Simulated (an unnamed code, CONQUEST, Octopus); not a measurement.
**BeCo: programs and potentials compared**

```
Co Be
1.0
     2.60600    0.00000    0.00000
     0.00000    2.60600    0.00000
     0.00000    0.00000    2.60600
Co Be
1 1
Direct
  0.50000 0.50000 0.50000
  0.00000 0.00000 0.00000
```

Alike in all runs: task single point; functional PBEsol; k mesh 10 × 10 × 10; occupations fermi-dirac, width 0.05 eV; collinear spin, ferromagnetic start; no spin-orbit coupling. Pressure is positive in compression and, in plane waves, holds the error of the finite cutoff.

```
                                 program and potentials  plane-wave cutoff (eV)         notes  band gap (eV)  pressure (GPa)  net moment per atom (μB)
    Octopus, pseudodojo_pbesol (PseudoDojo 0.4, PBEsol)                       -             -         no gap               -                      0.24
CONQUEST, PseudoDojo NC PBEsol, DZP, grid cutoff 150 Ha                       -  atomic basis         no gap           -6.89                      0.25
        unnamed, all-electron LAPW, scalar-relativistic                       -             -         no gap           -8.98                      0.22
```

None finds a gap. The pressure spans -8.98 (unnamed code, all-electron LAPW, scalar-relativistic) to -6.89 GPa (CONQUEST, PseudoDojo NC PBEsol, DZP, grid cutoff 150 Ha), with all-electron results at -8.98. The net moment per atom spans 0.22 (unnamed code, all-electron LAPW, scalar-relativistic) to 0.25 μB (CONQUEST, PseudoDojo NC PBEsol, DZP, grid cutoff 150 Ha), with all-electron results at 0.22. The state is the one that the start led to, which needn't be the lowest. Rows in atomic bases carry the error of their basis and grid, which can be large.

Differences between rows come from potentials, basis sets and numerical settings, since the functional is the same but for its coding. Runs on potential files found faulty are left out.

Wall-clock: PBEsol single point in the unnamed code (2 atoms), 9.4 s on 2 threads of Arm Neoverse V2. The hosts were shared, and the unnamed code was a development build.
